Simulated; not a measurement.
# MnPt (P4/mmm): relaxation of cell and atoms with BLYP+D3(BJ)

Aim: the relaxation of cell and atoms of MnPt with BLYP+D3(BJ).

Program: an electronic-structure code. These are calculated values, not measurements. Logs are shortened: lines on timing, memory, paths and dates and some standing lists are left out, and cuts for length are marked.

## Step 1: The structure

It takes space group P4/mmm (No. 123, tetragonal). Conventional cell: a = 2.830 Å, b = 2.830 Å, c = 3.660 Å, α = 90.00°, β = 90.00°, γ = 90.00°. Around Pt (site symmetry 4/mmm) lie 8 Mn at 2.71 Å and 4 Pt at 2.83 Å. Around Mn (site symmetry 4/mmm) lie 8 Pt at 2.71 Å and 4 Mn at 2.83 Å.

## Step 2: Relaxation of cell and atoms, BLYP+D3(BJ), collinear spin, ferromagnetic start

Contents of input.yaml:

```yaml
crystal:
  lattice:
    - [2.83, 0.0, 0.0]
    - [0.0, 2.83, 0.0]
    - [0.0, 0.0, 3.66]
  atoms:
    - { symbol: Pt, position: [0.5, 0.5, 0.5] }
    - { symbol: Mn, position: [0.0, 0.0, 0.0], spin: 4.0 }
hamiltonian:
  xc: blyp
  pseudopotentials: { kind: paw }
  dispersion: d3bj
magnetization:
  spin_polarized: true
kpoints:
  mp_grid: { grid: [9, 9, 7] }
scf:
  occupations: { method: fermi_dirac, width: 0.05 }
output:
  forces: true
  stress: true
  eigenvalues: true
relax:
  f_tol: 0.01
  max_steps: 40
  cell: { stress_tol: 0.05 }
```

Potentials or basis: built-in PAW.

Run with:

```
$ dft run input.yaml --threads 2 --pin off --max-ram 5632MiB --backend cpu --events-out ev --progress --plain --runs-dir out
```

Standard output:

```text
Warning: RAYON_NUM_THREADS=2 ignored (pool sized by the plan → 2); use --threads N
Engine: dft, x86_64-unknown-linux-gnu
Pseudopotentials: kind: paw
Pseudopotential: Pt, paw, valence charge 18, recommended cutoff 420 eV (normal), Pt.paw
Pseudopotential: Mn, paw, valence charge 15, recommended cutoff 420 eV (normal), Mn.paw
Functional definition: BLYP
  parameter beta = 0.0042
  parameter a = 0.04918
  parameter b = 0.132
  parameter c = 0.2533
  parameter d = 0.349
  exchange = b88_x(beta = beta)
  correlation = lyp_c(a = a, b = b, c = c, d = d)
Crystal: 2 atoms, lattice volume = 29.313 Å³
Basis set: ecut = 420 eV, 545 PW (Γ), exchange–correlation on 40×40×50 points (8 copies of the dense FFT grid, shifted against one another)
Bands: 23, of which v1, the nominal top of the filled ones, is band 17 counted from 1 (16 counted from 0)
Symmetry: 16 space group operations
Space group: P4/mmm (ITA 123), of the structure as read, at distance tolerance 3.1e-5 Å
Magnetic group: BNS 123.339 (UNI 999), of the structure as read, at distance tolerance 3.1e-5 Å
k-points: 60 of 567
Non-local potential: Pt, projectors of the file, l = 0: 3, l = 1: 2, l = 2: 2, l = 3: 1
Non-local potential: Mn, projectors of the file, l = 0: 3, l = 1: 2, l = 2: 3, l = 3: 1
PAW form: soft (Blöchl's): semilocal exchange-correlation on the pseudo side does not see the compensation charge
PAW frozen core: Pt, regenerated for the run's functional, and the local potential with it (the file was generated under x = pbe(κ = 0.804, μ = 0.2195149727645171), c = pbe(β = 0.06672455060314922))
PAW frozen core: Mn, regenerated for the run's functional, and the local potential with it (the file was generated under x = pbe(κ = 0.804, μ = 0.2195149727645171), c = pbe(β = 0.06672455060314922))
PAW one-centre angular grid: Pt, 590 points (default); XC on 64 Gauss nodes
PAW one-centre angular grid: Mn, 590 points (default); XC on 64 Gauss nodes
Initial density: superposition of atomic densities (chi_scale 0.1, normalization cell)
Starting moments: Σ|m| = 4 μB on 1 of 2 sites
Initial wavefunctions: pseudopotential atomic-orbital guess
Functional: x = b88, c = lyp
SCF iter   1: F=—  HF=-16457.953807 eV  |F-HF|=—  |Δ(HF+E_count)|=         —  Δρ=5.94e-2 (↑3.77e-2 ↓5.94e-2)  dr2=3.54e0  dr2_m=5.90e-2  M=3.907 μB ∫|m|=3.961 μB  β_m=0.30  ethr=3.10e-3  ⟨swp⟩=4.4  Hψ=10169  notcnv=0
Mixer restart at iter 1: flushing history
preconditioner: auto → none  [metal: Δε(μ)=0.014 eV  Ē_g=8.967 eV  σ=0.050 eV  W_gap=0.07  n_scr=6 (ndim 8)  ℏωp=28.3 eV  f_vac=0.000  D(μ)=2.10/eV (n_scr^D=28)  sad-step TF]
SCF iter   2: F=—  HF=-16457.923208 eV  |F-HF|=—  |Δ(HF+E_count)|=   3.06e-2  Δρ=3.67e-2 (↑1.78e-2 ↓3.67e-2)  dr2=1.08e0  dr2_m=3.81e-2  M=3.969 μB ∫|m|=4.030 μB  β_m=0.48  ethr=3.10e-3  ⟨swp⟩=2.0  Hψ=4319  notcnv=0  defer=126
SCF iter   3: F=—  HF=-16458.071755 eV  |F-HF|=—  |Δ(HF+E_count)|=   1.49e-1  Δρ=8.73e-3 (↑8.73e-3 ↓6.65e-3)  dr2=1.37e-2  dr2_m=1.01e-2  M=4.050 μB ∫|m|=4.130 μB  β_m=0.74  ethr=3.10e-3  ⟨swp⟩=2.0  Hψ=4293  notcnv=0  defer=126
SCF iter   4: F=—  HF=-16458.122814 eV  |F-HF|=—  |Δ(HF+E_count)|=         —  Δρ=1.22e-2 (↑1.22e-2 ↓3.99e-3)  dr2=5.26e-2  dr2_m=6.17e-3  M=4.032 μB ∫|m|=4.126 μB  β_m=0.74  ethr=4.14e-5  ⟨swp⟩=2.2  Hψ=6244  notcnv=0  defer=121
Mixer restart at iter 4: flushing history
SCF iter   5: F=—  HF=-16458.156399 eV  |F-HF|=—  |Δ(HF+E_count)|=   3.36e-2  Δρ=2.37e-2 (↑2.37e-2 ↓7.73e-3)  dr2=2.49e-1  dr2_m=1.90e-2  M=4.101 μB ∫|m|=4.204 μB  β_m=0.46  ethr=4.14e-5  ⟨swp⟩=3.0  Hψ=5903  notcnv=0  defer=121  recentre
SCF iter   6: F=—  HF=-16458.106591 eV  |F-HF|=—  |Δ(HF+E_count)|=   4.98e-2  Δρ=1.65e-3 (↑1.65e-3 ↓1.16e-3)  dr2=1.93e-3  dr2_m=1.95e-4  M=4.062 μB ∫|m|=4.161 μB  β_m=0.42  ethr=4.14e-5  ⟨swp⟩=2.7  Hψ=6227  notcnv=0  defer=121
SCF iter   7: F=—  HF=-16458.106362 eV  |F-HF|=—  |Δ(HF+E_count)|=   2.29e-4  Δρ=7.88e-4 (↑7.88e-4 ↓7.47e-4)  dr2=1.03e-4  dr2_m=1.27e-4  M=4.062 μB ∫|m|=4.162 μB  β_m=0.67  ethr=5.85e-6  ⟨swp⟩=2.2  Hψ=3761  notcnv=0  defer=121
SCF iter   8: F=—  HF=-16458.106498 eV  |F-HF|=—  |Δ(HF+E_count)|=   1.36e-4  Δρ=1.33e-4 (↑1.33e-4 ↓7.71e-5)  dr2=5.63e-6  dr2_m=1.79e-6  M=4.062 μB ∫|m|=4.164 μB  β_m=0.64  ethr=3.13e-7  ⟨swp⟩=2.1  Hψ=3986  notcnv=0  defer=121
SCF iter   9: F=—  HF=-16458.106528 eV  |F-HF|=—  |Δ(HF+E_count)|=   2.98e-5  Δρ=6.49e-5 (↑6.49e-5 ↓1.79e-5)  dr2=1.00e-6  dr2_m=3.43e-7  M=4.062 μB ∫|m|=4.164 μB  β_m=0.78  ethr=1.71e-8  ⟨swp⟩=2.0  Hψ=3908  notcnv=0  defer=121
SCF iter  10: F=—  HF=-16458.106528 eV  |F-HF|=—  |Δ(HF+E_count)|=   1.46e-7  Δρ=8.37e-6 (↑8.37e-6 ↓3.64e-6)  dr2=1.67e-8  dr2_m=6.57e-9  M=4.062 μB ∫|m|=4.164 μB  β_m=0.75  ethr=3.04e-9  ⟨swp⟩=2.3  Hψ=3642  notcnv=0  defer=121
SCF iter  11: F=-16458.106528 eV  HF=-16458.106528 eV  |F-HF|=7.36e-9  |Δ(HF+E_count)|=  6.91e-10  Δρ=2.71e-6 (↑2.10e-6 ↓2.71e-6)  dr2=8.51e-9  dr2_m=1.87e-10  M=4.062 μB ∫|m|=4.164 μB  ethr=5.06e-11  ⟨swp⟩=5.2  Hψ=9587  notcnv=0
SCF 1 converged in 11 iterations: F = -16458.106528 eV  dr2 = 8.51e-9
[... 53 lines left out ...]
SCF iter   6: F=—  HF=-16458.137512 eV  |F-HF|=—  |Δ(HF+E_count)|=   5.93e-8  Δρ=2.77e-6 (↑2.09e-6 ↓2.77e-6)  dr2=1.14e-9  dr2_m=1.43e-9  M=4.338 μB ∫|m|=4.401 μB  β_m=0.71  ethr=4.88e-11  ⟨swp⟩=2.0  Hψ=4583  notcnv=0
SCF iter   7: F=-16458.137512 eV  HF=-16458.137512 eV  |F-HF|=2.11e-8  |Δ(HF+E_count)|=   1.45e-8  Δρ=5.40e-6 (↑2.00e-6 ↓5.40e-6)  dr2=2.31e-8  dr2_m=8.91e-10  M=4.338 μB ∫|m|=4.401 μB  ethr=3.44e-12  ⟨swp⟩=2.1  Hψ=9917  notcnv=0
SCF 5 converged in 7 iterations: F = -16458.137512 eV  dr2 = 2.31e-8
relax step   5: F+E_penalty+E_count = -16458.13751211 eV  Δ(F+E_penalty+E_count) = -6.352e-5 eV  max|allowed force component| = 2.643e-29 eV/Å  Δτ_max = 0.0000 Å  P = +0.026 GPa  Ω = 29.530 Å³  energy of the carried Pulay correction = -1.109e-4 eV  (7 SCF iters, dr2 threshold 1.44e-7 eV, accepted)
Basis set: ecut = 420 eV, 575 PW (Γ), exchange–correlation on 40×40×48 points (8 copies of the dense FFT grid, shifted against one another)
Initial wavefunctions: pseudopotential atomic-orbital guess (no wavefunctions were taken with the density)
iter 1 solved again at ethr=7.35e-9 eV; its pass at ethr=3.10e-3 eV (dr2=2.43e-6 eV) is discarded
SCF iter   1: F=—  HF=-16458.137725 eV  |F-HF|=—  |Δ(HF+E_count)|=         —  Δρ=9.18e-5 (↑9.18e-5 ↓8.41e-5)  dr2=1.31e-6  dr2_m=5.50e-7  M=4.339 μB ∫|m|=4.401 μB  β_m=0.65  ethr=7.35e-9  ⟨swp⟩=3.3  Hψ=18892  notcnv=0
preconditioner: auto → none  [metal: Δε(μ)=0.009 eV  Ē_g=9.188 eV  σ=0.050 eV  W_gap=0.05  n_scr=2 (ndim 8)  ℏωp=28.2 eV  f_vac=0.000  D(μ)=1.21/eV (n_scr^D=6)]
SCF iter   2: F=—  HF=-16458.137745 eV  |F-HF|=—  |Δ(HF+E_count)|=   1.97e-5  Δρ=4.38e-5 (↑4.38e-5 ↓2.77e-5)  dr2=3.11e-7  dr2_m=1.68e-7  M=4.339 μB ∫|m|=4.401 μB  β_m=0.52  ethr=3.97e-9  ⟨swp⟩=2.1  Hψ=3827  notcnv=0
SCF iter   3: F=—  HF=-16458.137747 eV  |F-HF|=—  |Δ(HF+E_count)|=   2.22e-6  Δρ=2.52e-5 (↑2.52e-5 ↓1.45e-5)  dr2=1.08e-7  dr2_m=3.97e-8  M=4.338 μB ∫|m|=4.401 μB  β_m=0.49  ethr=9.43e-10  ⟨swp⟩=2.0  Hψ=4650  notcnv=0
SCF iter   4: F=—  HF=-16458.137748 eV  |F-HF|=—  |Δ(HF+E_count)|=   7.08e-7  Δρ=5.58e-6 (↑3.72e-6 ↓5.58e-6)  dr2=1.09e-8  dr2_m=3.00e-9  M=4.339 μB ∫|m|=4.401 μB  β_m=0.74  ethr=3.26e-10  ⟨swp⟩=2.3  Hψ=4106  notcnv=0
SCF iter   5: F=—  HF=-16458.137748 eV  |F-HF|=—  |Δ(HF+E_count)|=   9.79e-8  Δρ=4.46e-6 (↑4.46e-6 ↓4.35e-6)  dr2=4.77e-9  dr2_m=4.40e-9  M=4.338 μB ∫|m|=4.401 μB  β_m=0.87  ethr=3.29e-11  ⟨swp⟩=2.0  Hψ=4149  notcnv=0
SCF iter   6: F=—  HF=-16458.137748 eV  |F-HF|=—  |Δ(HF+E_count)|=   2.71e-8  Δρ=3.82e-6 (↑3.82e-6 ↓1.45e-6)  dr2=3.61e-9  dr2_m=1.30e-9  M=4.338 μB ∫|m|=4.401 μB  β_m=0.86  ethr=1.44e-11  ⟨swp⟩=2.0  Hψ=4639  notcnv=0
SCF iter   7: F=—  HF=-16458.137748 eV  |F-HF|=—  |Δ(HF+E_count)|=   1.07e-9  Δρ=7.68e-7 (↑7.68e-7 ↓3.08e-7)  dr2=2.77e-10  dr2_m=2.25e-11  M=4.338 μB ∫|m|=4.401 μB  β_m=0.76  ethr=1.09e-11  ⟨swp⟩=2.5  Hψ=4323  notcnv=0
SCF iter   8: F=—  HF=-16458.137749 eV  |F-HF|=—  |Δ(HF+E_count)|=   1.13e-6  Δρ=1.17e-7 (↑1.17e-7 ↓5.60e-8)  dr2=3.11e-12  dr2_m=1.02e-12  M=4.338 μB ∫|m|=4.401 μB  β_m=0.87  ethr=1.00e-12  ⟨swp⟩=2.0  Hψ=3981  notcnv=0
SCF iter   9: F=-16458.137749 eV  HF=-16458.137749 eV  |F-HF|=0.00e0  |Δ(HF+E_count)|=  7.28e-12  Δρ=4.77e-8 (↑2.30e-8 ↓4.77e-8)  dr2=1.76e-12  dr2_m=5.06e-14  M=4.338 μB ∫|m|=4.401 μB  ethr=1.00e-12  ⟨swp⟩=3.5  Hψ=10158  notcnv=0
SCF 6 converged in 9 iterations: F = -16458.137749 eV  dr2 = 1.76e-12
relax step   6: F+E_penalty+E_count = -16458.13774903 eV  Δ(F+E_penalty+E_count) = -2.369e-4 eV  max|allowed force component| = 2.643e-29 eV/Å  Δτ_max = 0.0000 Å  P = +0.041 GPa  Ω = 29.530 Å³  stress off target by 4.49e-2 GPa  SCF on the basis re-selected at this cell (its energy is not comparable with the rows above)  (9 SCF iters)
basis re-selected at this cell: Δ(F+E_penalty+E_count) = -2.369e-4 eV, ΔP = +0.015 GPa vs the last step (what re-selecting the basis moved, of the pressure what is left beyond the Pulay correction that the steps carried, after the strain that the cell walked since its last selection, with what the two solves' SCF thresholds leave and, on support functions, any second-order correction that the steps lacked; it is no measure of the basis error at this ecutwfc). The dense FFT grid was sized anew with the basis: this SCF ran on 20×20×24 points, the steps before it on 20×20×25, so part of this shift can come from that change (see relax.cell in the input reference). This SCF's stress stands 4.49e-2 GPa from its target on what of the cell is left free (relax.cell.stress_tol is 5.00e-2 GPa) and its largest allowed force component is 2.64e-29 eV/Å (relax.f_tol is 1.00e-2 eV/Å): within both
SCF converged after 9 iterations
Magnetization: 4.3384 μB (18.6692 up, 14.3308 down)
Absolute magnetization: 4.4014 μB (∫|ρ↑−ρ↓|, with the PAW one-centre terms)
Spin contamination: 0.0737 ħ² per cell (⟨S²⟩ above its minimum at these occupations)
Per-site moments (μB) at R_I (Å): [(0.45761383269496486, 1.1107233274046069), (3.7797665243908987, 1.1107233274046069)]
Free energy (F): -16458.137749 eV
Harris-Foulkes:  -16458.137749 eV  (|F-HF|=0.00e0)
Internal energy: -16458.128286 eV  (E = F + TS)
E sigma→0 (E₀):  -16458.133017 eV
Entropy (-TS):   -0.009463 eV (-4.732 meV/atom)
Fermi energy:    19.884674 eV
--- Per-component energies (eV) ---
  E_band       = -357.696980
  E_kinetic    = 941.826259
  E_local      = -3365.791124  (includes V_loc(G=0)·N_el)
  E_nonlocal   = 445.007309
  E_hartree    = 1326.088890
  E_xc         = -369.941190
  E_vxc        = -440.340433  (∫ρ·V_xc dr)
  E_paw        = -10797.298909  (= ΣΔE_a)
  E_vpaw       = -590.576971  (= ΣTr[D̂ρ^β])
  E_aug_tail   = 0.000158  (compensation charges beyond the density's cutoff)
  E_ewald      = -4635.845012
  E_disp       = -2.326512  (pairwise vdW)
  E_core_change = 0.151845  (= ΣΔE_core)
  E_smearing   = -0.009463  (= −TS)
  E_closure    = 0.000000  (closes the sum)
  Σ components = -16458.137749   (vs F -16458.137749, Δ=0.00e0)
--- Forces (eV/Å), atoms counted from 1 ---
  atom   1  Pt     0.00000000     0.00000000    -0.00000000
  atom   2  Mn     0.00000000     0.00000000     0.00000000
  max |Σ_I F_I| component: 5.05e-29 eV/Å
--- Stress (GPa, compression-positive) ---
        0.044921      -0.000000      -0.000000
       -0.000000       0.044921      -0.000000
       -0.000000      -0.000000       0.033244
  P = ⅓ Tr σ = 0.0410 GPa (0.410 kbar)
--- Band table (eV; the first three rows and the last of 120) ---
  k-point 0 ↑: bands = ["-78.7518", "-61.0762", "-32.9387", "-32.9357", "-32.9357", "-29.8882", "-29.8633", "-29.8633", "10.6652", "13.8996", "13.9501", "16.3698", "16.3698", "17.2817", "17.6015", "18.5292", "19.3059", "19.5914", "19.5914", "24.3448", "29.1328", "29.1328", "31.8364"]
  k-point 1 ↑: bands = ["-78.7517", "-61.0761", "-32.9407", "-32.9348", "-32.9348", "-29.8922", "-29.8641", "-29.8641", "10.9726", "14.0513", "14.0688", "16.4415", "16.4415", "17.3724", "17.4263", "18.4691", "19.1945", "19.2787", "19.2787", "22.9099", "29.8018", "29.8018", "33.6353"]
  k-point 2 ↑: bands = ["-78.7515", "-61.0760", "-32.9454", "-32.9330", "-32.9330", "-29.9013", "-29.8657", "-29.8657", "11.8118", "14.3893", "14.4175", "16.6637", "16.6637", "16.9804", "17.6310", "18.2983", "18.5794", "18.5794", "18.8894", "20.4560", "31.5355", "31.5355", "34.7556"]
  k-point 59 ↓: bands = ["-78.4648", "-56.9894", "-32.7113", "-32.7109", "-32.6130", "-25.9797", "-25.9794", "-25.9415", "14.7873", "15.3119", "15.3719", "17.7659", "18.5692", "18.6945", "19.2604", "20.0312", "21.9342", "22.4365", "25.4229", "27.2177", "27.4166", "28.1280", "28.6713"]
--- Relaxed structure (5 steps of the walk, 5 accepted, 1 SCFs on fresh bases) ---
  F+E_penalty+E_count = -16458.13774903 eV   max|allowed force component| = 2.643e-29 eV/Å   (the final SCF, on the basis selected at the relaxed cell)
  cell:  # Å, volume = 29.5301 Å³
    - [2.930015963926774, -1.2373910649039868e-33, 0.0]
    - [-1.2373910649039868e-33, 2.930015963926774, 0.0]
    - [0.0, 0.0, 3.4397297376608944]
  atoms:
    - { symbol: Pt, position: [0.49999999999999994, 0.49999999999999994, 0.5] }
    - { symbol: Mn, position: [-2.1293477880054323e-34, -4.2533788524453083e-36, 0.0] }
```

Run time: 29 s. Hardware: 2 threads of Intel Xeon at 2.70GHz, shared host; peak memory 0.43 GiB.

What came out:

```yaml
Free_energy: -16458.1377 eV
Relaxed_volume: 14.77 Å³/atom
Relaxed_cell: a = 2.930 Å, b = 2.930 Å, c = 3.440 Å, α = 90.00°, β = 90.00°, γ = 90.00°
Space_group_after_relaxing_to_0.05_Å: P4/mmm (No. 123)
Energy_gained_by_relaxing: 15.6 meV/atom
Ionic_steps: 6
Pressure_after_relaxing: 0.0 GPa
Band_gap_on_the_k_mesh: none (metal or under the smearing width)
Net_moment: 4.34 μB per cell
Absolute_moment: 4.40 μB per cell
Site_moments: Pt +0.46; Mn +3.78 μB
```

The path:
```
step  energy change (eV)  largest force (eV/Å)  volume (Å³)
   1              0.0000                0.0000        29.31
   2             -0.0152                0.0000        29.21
   3             -0.0258                0.0000        29.91
   4             -0.0309                0.0000        29.54
   5             -0.0310                0.0000        29.53
   6             -0.0312                0.0000        29.53
```

Final structure:
```cif
data_structure
_symmetry_space_group_name_H-M 'P 1'
_symmetry_Int_Tables_number 1
_cell_length_a 2.9300
_cell_length_b 2.9300
_cell_length_c 3.4397
_cell_angle_alpha 90.000
_cell_angle_beta 90.000
_cell_angle_gamma 90.000
_cell_volume 29.53
loop_
_atom_site_label
_atom_site_type_symbol
_atom_site_fract_x
_atom_site_fract_y
_atom_site_fract_z
_atom_site_occupancy
Pt1 Pt 0.50000 0.50000 0.50000 1
Mn1 Mn 0.00000 0.00000 0.00000 1
```

Levels at points of the mesh, in eV from the Fermi level:
Spin up:
```csv
k point,band 16,band 17,band 18,band 19,band 20,band 21,band 22,band 23
"(0.00, 0.00, 0.00)",-1.36,-0.58,-0.29,-0.29,4.46,9.25,9.25,11.95
```
Spin down:
```tsv
k point	band 11	band 12	band 13	band 14	band 15	band 16	band 17	band 18
(0.00, 0.00, 0.00)	-5.28	-2.57	-2.57	-1.70	0.67	1.59	2.24	2.38
```

Caveat: the plane-wave basis is chosen anew once the cell has moved, so the energies of steps on either side of that aren't comparable; pairwise dispersion overbinds metals, which lowers pressure and volume; the PAW data sets come from PBE, with cores solved anew for the run's functional, which leaves a small shift of forces and pressure. Spin-orbit coupling is left out, which matters for the levels of Pt.
